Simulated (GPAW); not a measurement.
MgAl2Ge2:

```xyz
5
Lattice="4.0936 0.0000 0.0000 -2.0468 3.5451 0.0000 0.0000 0.0000 6.7541" Properties=species:S:1:pos:R:3 pbc="T T T"
Ge    0.0000    2.3634    1.6416
Ge    2.0468    1.1817    5.1125
Al    0.0000    2.3634    4.2714
Al    2.0468    1.1817    2.4827
Mg    0.0000    0.0000    0.0000
```

The cell comes from a database or a generator and needn't be the stable form of this composition.

* Program: GPAW 26.7.0
* Task: relaxation of cell and atoms
* Functional: PBEsol
* Dispersion: D3
* Potentials or basis: PAW data sets generated in the run's folder for this functional
* Cutoff: 800 eV
* Basis: pw
* k mesh: 5 × 5 × 3
* Occupations: fermi-dirac, width 0.05 eV
* Spin: no spin polarisation

At the start: pressure -0.2 GPa; volume 19.60 Å³/atom.

**Question.** Where does the relaxation end?

**Answer.** Over 5 steps the energy falls by 2.4 meV/atom and the volume is 19.43 Å³/atom (-0.9 %); space group P-3m1 (No. 164, to 0.05 Å).

Step by step:
| step | energy change (eV) | largest force (eV/Å) | pressure (GPa) | volume (Å³) |
| --- | --- | --- | --- | --- |
| 1 | 0.0000 | 0.2083 | -0.25 | 98.02 |
| 2 | -0.0015 | 0.1903 | -0.26 | 97.99 |
| 3 | -0.0111 | 0.0519 | -0.38 | 97.62 |
| 4 | -0.0113 | 0.0459 | -0.35 | 97.57 |
| 5 | -0.0121 | 0.0122 | -0.07 | 97.17 |

Final structure:
```yaml
crystal:
  lattice:
    - [4.08422, 0.00000, 0.00000]
    - [-2.04211, 3.53704, 0.00000]
    - [0.00000, 0.00000, 6.72635]
  atoms:
    - { symbol: Ge, position: [0.33333, 0.66667, 0.23715] }
    - { symbol: Ge, position: [0.66667, 0.33333, 0.76285] }
    - { symbol: Al, position: [0.33333, 0.66667, 0.62793] }
    - { symbol: Al, position: [0.66667, 0.33333, 0.37207] }
    - { symbol: Mg, position: [0.00000, 0.00000, 0.00000] }
```

Caveat: the real-space grid changes only in steps as the cell moves; pairwise dispersion overbinds metals, which lowers pressure and volume.

Timing: the PBEsol+D3 cell relaxation behind this (5 atoms in its input) took 1.7 min of wall time on one thread of Arm Neoverse V2. The host was shared with other jobs, which can slow a run.
